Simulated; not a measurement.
input.yaml

```yaml
crystal:
  lattice:
    - [3.88129999, 0.0, 0.0]
    - [0.0, 3.88129999, 0.0]
    - [0.0, 0.0, 9.6682935177]
  atoms:
    - { symbol: Ba, position: [0.5, 0.5, 0.6950510709] }
    - { symbol: Ba, position: [0.5, 0.5, 0.3049489291] }
    - { symbol: Cu, position: [0.0, 0.0, 0.5] }
    - { symbol: Hg, position: [0.0, 0.0, 0.0] }
    - { symbol: O, position: [0.0, 0.0, 0.7957798754] }
    - { symbol: O, position: [0.0, 0.0, 0.2042201246] }
    - { symbol: O, position: [0.0, 0.5, 0.5] }
    - { symbol: O, position: [0.5, 0.0, 0.5] }
basis:
  ecutwfc: 420
kpoints:
  mp_grid: { grid: [10, 10, 4] }
hamiltonian:
  xc: pbe
scf:
  occupations: { method: gaussian, width: 0.1 }
output:
  forces: true
  stress: true
  eigenvalues: true
relax:
  adjacent_minimum: "off"
  f_tol: 0.01
  max_steps: 30
  cell: { stress_tol: 0.1, fix: [volume] }
```

Command:
```bash
dft run input.yaml --threads 2 --pin off --max-ram 5120MiB --backend cpu --events-out ev --progress --plain --runs-dir out
```

All numbers below come from an electronic-structure code, DFT PBE, scalar-relativistic, plane waves, PAW.

From the run's log, abridged (final results; tables in files aren't shown):

```
SCF 6 converged in 6 iterations: F = -34610.618027 eV  dr2 = 1.28e-10
SCF converged after 6 iterations
Free energy (F): -34610.618027 eV
Harris-Foulkes:  -34610.618027 eV  (|F-HF|=2.40e-10)
Internal energy: -34610.613232 eV  (E = F + TS)
E sigma→0 (E₀):  -34610.615630 eV
Entropy (-TS):   -0.004794 eV (-0.599 meV/atom)
Fermi energy:    9.817843 eV
--- Per-component energies (eV) ---
  E_band       = -998.068784
  E_kinetic    = 1939.328058
  E_local      = -12277.977203  (includes V_loc(G=0)·N_el)
  E_nonlocal   = 768.195640
  E_hartree    = 5351.238934
  E_xc         = -944.076402
  E_vxc        = -1029.309445  (∫ρ·V_xc dr)
  E_paw        = -22687.090998  (= ΣΔE_a)
  E_vpaw       = -1100.795391  (= ΣTr[D̂ρ^β])
  E_aug_tail   = 0.010919  (compensation charges beyond the density's cutoff)
  E_ewald      = -6760.242180
  E_smearing   = -0.004794  (= −TS)
--- Forces (eV/Å), atoms counted from 1 ---
  atom   1  Ba     0.00000000     0.00000000     0.00065903
  atom   2  Ba     0.00000000     0.00000000    -0.00065903
  atom   3  Cu     0.00000000     0.00000000     0.00000000
  atom   4  Hg     0.00000000     0.00000000     0.00000000
  atom   5  O      0.00000000     0.00000000     0.00137955
  atom   6  O      0.00000000     0.00000000    -0.00137955
  atom   7  O      0.00000000     0.00000000     0.00000000
  atom   8  O      0.00000000     0.00000000     0.00000000
--- Stress (GPa, compression-positive) ---
        2.068332       0.000000       0.000000
        0.000000       2.068332       0.000000
        0.000000       0.000000       1.981548
  P = ⅓ Tr σ = 2.0394 GPa (20.394 kbar)
--- Band table (eV; the first three rows and the last of 63) ---
  k-point 0: bands = ["-105.8611", "-102.5254", "-60.0322", "-60.0322", "-59.6358", "-54.4024", "-54.2511", "-54.2511", "-16.6011", "-16.5105", "-8.3635", "-8.1702", "-7.6350", "-7.0432", "-1.7141", "-1.5663", "-1.5663", "-1.4237", "-1.4237", "-1.4053", "1.6650", "2.1349", "2.1349", "2.1854", "2.5358", "3.9398", "5.5979", "5.5979", "5.7570", "7.2058", "7.2409", "7.2409", "7.2715", "7.2879", "7.4973", "7.4973", "7.6583", "8.0619", "8.0943", "8.0943", "8.4319", "8.4319", "10.9115", "12.9504", "13.3681", "13.8543", "14.0642", "15.1180", "15.2869", "15.6970"]
  k-point 1: bands = ["-105.8611", "-102.5254", "-60.0322", "-60.0322", "-59.6358", "-54.4024", "-54.2511", "-54.2511", "-16.6007", "-16.5110", "-8.3502", "-8.1864", "-7.6324", "-7.0432", "-1.7300", "-1.5692", "-1.5692", "-1.4204", "-1.4204", "-1.3860", "1.6576", "2.1328", "2.1328", "2.1854", "2.5358", "3.9594", "5.6043", "5.6043", "5.7828", "7.0359", "7.2062", "7.2648", "7.2648", "7.2715", "7.5066", "7.5066", "7.8529", "7.9843", "7.9843", "8.0619", "8.5038", "8.5038", "11.0753", "12.9496", "13.2755", "13.7368", "13.8489", "15.0015", "15.6002", "15.6002"]
  k-point 2: bands = ["-105.8611", "-102.5254", "-60.0322", "-60.0322", "-59.6358", "-54.4024", "-54.2511", "-54.2511", "-16.6003", "-16.5114", "-8.3337", "-8.2056", "-7.6299", "-7.0432", "-1.7442", "-1.5720", "-1.5720", "-1.4172", "-1.4172", "-1.3682", "1.6501", "2.1307", "2.1307", "2.1854", "2.5358", "3.9797", "5.6107", "5.6107", "5.8113", "6.8653", "7.2069", "7.2715", "7.2907", "7.2907", "7.5224", "7.5224", "7.8860", "7.8860", "7.9618", "8.0619", "8.5545", "8.5545", "11.2763", "12.9489", "13.0406", "13.6183", "13.8436", "14.8907", "15.5254", "15.5254"]
  k-point 62: bands = ["-105.8611", "-102.5254", "-60.0323", "-60.0323", "-59.6358", "-54.4023", "-54.2521", "-54.2521", "-16.3913", "-16.3375", "-8.1817", "-7.6162", "-7.5895", "-7.5895", "-2.2965", "-2.2965", "-2.1970", "-1.8437", "-1.8437", "-1.4665", "1.7510", "2.0182", "2.0182", "2.2769", "2.6776", "3.1301", "4.5631", "5.4683", "5.7650", "5.9698", "6.0984", "6.0984", "6.9894", "6.9894", "7.9397", "7.9397", "8.2294", "8.9852", "9.0510", "9.1399", "9.1399", "11.8820", "12.0446", "12.0446", "12.0481", "13.9806", "15.0230", "15.3470", "15.3470", "15.4963"]
--- Relaxed structure (5 steps of the walk, 4 accepted, 1 SCFs on fresh bases) ---
  F+E_penalty+E_count = -34610.61802679 eV   max|allowed force component| = 1.380e-3 eV/Å   (the final SCF, on the basis selected at the relaxed cell)
  cell:  # Å, volume = 145.6479 Å³
    - [3.88718620, 0.0, 0.0]
    - [0.0, 3.88718620, 0.0]
    - [0.0, 0.0, 9.63903502]
  atoms:
    - { symbol: Ba, position: [0.49999999, 0.49999999, 0.69665021] }
    - { symbol: Ba, position: [0.49999999, 0.49999999, 0.30334978] }
    - { symbol: Cu, position: [0.0, 0.0, 0.49999999] }
    - { symbol: Hg, position: [0.0, 0.0, 0.0] }
    - { symbol: O, position: [0.0, 0.0, 0.79374337] }
    - { symbol: O, position: [0.0, 0.0, 0.20625662] }
    - { symbol: O, position: [0.0, 0.49999999, 0.49999999] }
    - { symbol: O, position: [0.49999999, 0.0, 0.49999999] }
```

The relaxation met its thresholds.

Time: 120 s on 2 threads of Arm Neoverse V1 (shared host), peak memory 0.69 GiB.

Spin–orbit coupling is left out, which can shift energies with elements as heavy as these. Spin polarisation was left out, and a magnetic state may lie lower.